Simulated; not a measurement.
Crystal: SrAs2Pd2.

```
Pd Sr As
1.0
    -2.19903    2.19903    5.15455
     2.19903   -2.19903    5.15455
     2.19903    2.19903   -5.15455
Pd Sr As
2 1 2
Direct
  0.25000 0.75000 0.50000
  0.75000 0.25000 0.50000
  0.00000 0.00000 0.00000
  0.37621 0.37621 0.00000
  0.62379 0.62379 0.00000
```

The cell is a database's computed one.

* Program: an electronic-structure code
* Task: relaxation of cell and atoms
* Functional: BLYP
* Dispersion: D3(BJ)
* Potentials or basis: built-in PAW
* Cutoff: 420 eV (not typed: the program's choice for these potentials)
* k mesh: 9 × 9 × 9
* Occupations: fermi-dirac, width 0.05 eV
* Spin: no spin polarisation

At the start: volume 19.94 Å³/atom.

How do energy, volume and symmetry change on relaxing?

It ends after 5 steps and the volume is 19.57 Å³/atom (-1.9 %); space group I4/mmm (No. 139, to 0.05 Å).

Step by step:
| step | energy change (eV) | largest force (eV/Å) | volume (Å³) |
| --- | --- | --- | --- |
| 1 | 0.0000 | 0.1903 | 99.70 |
| 2 | -0.0122 | 0.1043 | 97.75 |
| 3 | -0.0131 | 0.0152 | 97.78 |
| 4 | -0.0131 | 0.0006 | 97.84 |
| 5 | -0.0127 | 0.0005 | 97.84 |

Final structure:
```
Pd Sr As
1.0
    -2.18586    2.18586    5.11950
     2.18586   -2.18586    5.11950
     2.18586    2.18586   -5.11950
Pd Sr As
2 1 2
Direct
  0.25000 0.75000 0.50000
  0.75000 0.25000 0.50000
  0.00000 0.00000 0.00000
  0.37846 0.37846 0.00000
  0.62154 0.62154 0.00000
```

Caveat: the plane-wave basis is chosen anew once the cell has moved, so the energies of steps on either side of that aren't comparable; pairwise dispersion overbinds metals, which lowers pressure and volume; the PAW data sets come from PBE, with cores solved anew for the run's functional, which leaves a small shift of forces and pressure.

The BLYP+D3(BJ) cell relaxation behind this (5 atoms in its input) took 28 s (wall time) on 2 threads of AMD EPYC 7R13 (Zen 3), with a peak memory of 0.66 GiB. The command was `dft run input.yaml --threads 2 --pin off --max-ram 5632MiB --backend cpu --events-out ev --progress --plain --runs-dir out`. The host was shared, and the program was a development build.
